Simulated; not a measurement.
Review of an SCF result for SrCuO2

System: SrCuO2, the coordinates of a database entry, unrelaxed (space group Cmcm); the cell holds 8 atoms. Forces or pressure are large there, so the entry is far from the computed equilibrium and may be faulty or of a sample under other conditions, or the chosen U doesn't suit it. Source: COD entry 1525982; it may be a high-temperature, high-pressure or metastable form.

These are results of DFT, PBE+U, PAW, plane waves, scalar-relativistic in a development build ahead of 0.2.0, not measurements.

```yaml
crystal:
  lattice:
    - [1.786, -8.1595, 0.0]
    - [1.786, 8.1595, 0.0]
    - [0.0, 0.0, 3.884]
  atoms:
    - { symbol: O, position: [0.058, 0.942, 0.25] }
    - { symbol: O, position: [0.942, 0.058, 0.75] }
    - { symbol: O, position: [0.819, 0.181, 0.25] }
    - { symbol: O, position: [0.181, 0.819, 0.75] }
    - { symbol: Cu, position: [0.938, 0.062, 0.25], spin: 1.0 }
    - { symbol: Cu, position: [0.062, 0.938, 0.75], spin: -1.0 }
    - { symbol: Sr, position: [0.68, 0.32, 0.25] }
    - { symbol: Sr, position: [0.32, 0.68, 0.75] }
magnetization:
  spin_polarized: true
hamiltonian:
  xc: pbe
  pseudopotentials: { kind: paw }
  hubbard: { sites: [{ species: Cu, l: d, u_eff: 5.1 }] }
basis:
  ecutwfc: 420
kpoints:
  mp_grid: { grid: [5, 5, 5] }
scf:
  occupations: { method: fermi_dirac, width: 0.05 }
  lower_state_search: "off"
output:
  forces: true
  stress: true
  write_density: true
  write_potential: true
  elf: true
  volumetric_format: npy
```

The run was started with:
```sh
dft run input.yaml --threads 2 --pin off --max-ram 5120MiB --backend cpu --events-out ev --progress --plain --runs-dir out
```

Wall time and machine: 36 s on 2 threads of Intel(R) Xeon(R) 6975P-C (Granite Rapids) (shared host), peak memory 0.62 GiB.

The end of the output:

```
SCF converged after 32 iterations
Magnetization: 0.0001 μB (41.0001 up, 40.9999 down)
Absolute magnetization: 0.2909 μB (∫|ρ↑−ρ↓|, with the PAW one-centre terms)
Spin contamination: 0.0661 ħ² per cell (⟨S²⟩ above its minimum at these occupations)
Per-site moments (μB) at R_I (Å): [(-0.0132, 0.8015), (0.0133, 0.8015), (0.0117, 0.8010), (-0.0117, 0.8010), (0.1037, 0.8010), (-0.1036, 0.8010), (0.0010, 0.9356), (-0.0010, 0.9356)]
Free energy (F): -22609.605801 eV
Harris-Foulkes:  -22609.605801 eV  (|F-HF|=1.52e-9)
Internal energy: -22609.581544 eV  (E = F + TS)
E sigma→0 (E₀):  -22609.593673 eV
Entropy (-TS):   -0.024257 eV (-3.032 meV/atom)
Fermi energy:    9.748539 eV
--- Forces (eV/Å), atoms counted from 1 ---
  atom   1  O      0.00000000     0.08903971     0.00000000
  atom   2  O      0.00000000    -0.08886559     0.00000000
  atom   3  O      0.00000000    -0.12700740     0.00000000
  atom   4  O      0.00000000     0.12684845     0.00000000
  atom   5  Cu     0.00000000    -0.13588511     0.00000000
  atom   6  Cu     0.00000000     0.13579496     0.00000000
  atom   7  Sr     0.00000000     2.55135910     0.00000000
  atom   8  Sr     0.00000000    -2.55126799     0.00000000
--- Stress (GPa, compression-positive) ---
        2.535385       0.000000       0.000000
        0.000000       7.367521       0.000000
        0.000000       0.000000       6.478267
  P = ⅓ Tr σ = 5.4604 GPa (54.604 kbar)
```

The mesh is too coarse to rank close states of a metal with certainty: differences of some tens of meV/atom may change, at times in sign.

A small moment in a metal is sensitive to the mesh and the smearing. A static U favours moments and orbital order; the result depends on U and need not be the measured state.

Site moments are taken inside atomic spheres and don't add up to the total.

Eigenvalues of the Hubbard occupation matrices: Cu5 up 0.84 0.97 1.00 1.00 1.00, down 0.74 0.97 1.00 1.00 1.00; Cu6 up 0.74 0.97 1.00 1.00 1.00, down 0.84 0.97 1.00 1.00 1.00.

**Question.** Has the SCF ended in the lowest solution? If not, by how much is it too high?

**Answer.** No, on this mesh. A state 3.3 meV/atom (0.026 eV per cell) lower exists in this cell: ferromagnetic, site moments Cu5 0.39, Cu6 0.39 μB, total 1.20 μB per cell, no gap on the k-mesh. It was reached from: parallel moments, default search for lower states [Cu5 1.00, Cu6 1.00 μB]; parallel moments, spin not held back in the first iterations, no switch to direct minimisation [Cu5 1.00, Cu6 1.00 μB]. Its occupation eigenvalues are Cu5 up 0.94 0.98 1.00 1.00 1.00, down 0.58 0.97 1.00 1.00 1.00; Cu6 up 0.94 0.98 1.00 1.00 1.00, down 0.58 0.97 1.00 1.00 1.00. The wrong state matters: forces differ by up to 0.10 eV/Å (largest force 2.50 there, 2.55 eV/Å here). States within about 5 meV/atom are too close for this mesh, smearing and search to settle their order. The order of the states may change once the cell relaxes. “Lowest” means lowest among the runs made in this cell.
